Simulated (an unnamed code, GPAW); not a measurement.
**Equation of state of NbRu3 under LDA**

It takes space group Pm-3m (No. 221, cubic). Conventional cell: a = 3.885 Å, b = 3.885 Å, c = 3.885 Å, α = 90.00°, β = 90.00°, γ = 90.00°. Ru (site symmetry 4/mmm) has 8 Ru at 2.75 Å and 4 Nb at 2.75 Å as nearest neighbours. Nb (site symmetry m-3m) is surrounded by 12 Ru at 2.75 Å.

The cell comes from a database or a generator and needn't be the stable form of this composition.

The cell was scaled at fixed shape and fractions and run with the unnamed code, all-electron LAPW, scalar-relativistic; LDA, k mesh 7 × 7 × 7 on the cell of 4 atoms, fermi-dirac occupations of 0.05 eV, no spin polarisation, no spin-orbit coupling. Energies are those that the program minimises, any entropy of the smearing included. For a metal such a mesh isn't converged to the digits shown.

```tsv
V (Å³/atom)	energy over the lowest row (meV/atom)
13.7809	3.85
14.0741	0.00
14.3673	7.80
14.6606	26.01
14.9538	53.47
15.2470	?
15.5402	132.23
```

**Question.** Fit the third-order Birch-Murnaghan form, give V0, B0 and B′, and predict the energy left open.

**Answer.** With y = (V0/V)^(2/3), E = E0 + (9 V0 B0/16) [(y - 1)³ B′ + (y - 1)² (6 - 4y)]. Least squares through the rows shown give V0 = 14.0193 Å³/atom, E0 = -0.21 meV, B0 = 311.0 GPa (1 eV/Å³ = 160.218 GPa) and B′ = 4.53, with a largest miss of 0.00 meV. At V = 15.2470 the form with these constants gives 89.17 meV; the run gave 89.18 meV an atom. Other set-ups at this level, from all their volumes (Å³/atom, GPa): GPAW, the program's PAW data sets (release 1.2.1) made for this functional: V0 13.950, B0 309.

Wall times with 4 atoms in the input: LDA equation of state in the unnamed code, 91 s on 2 threads, on Arm Neoverse V1. The times give a sense of scale. The hosts were shared, so the times are rough. The unnamed code was a development build.
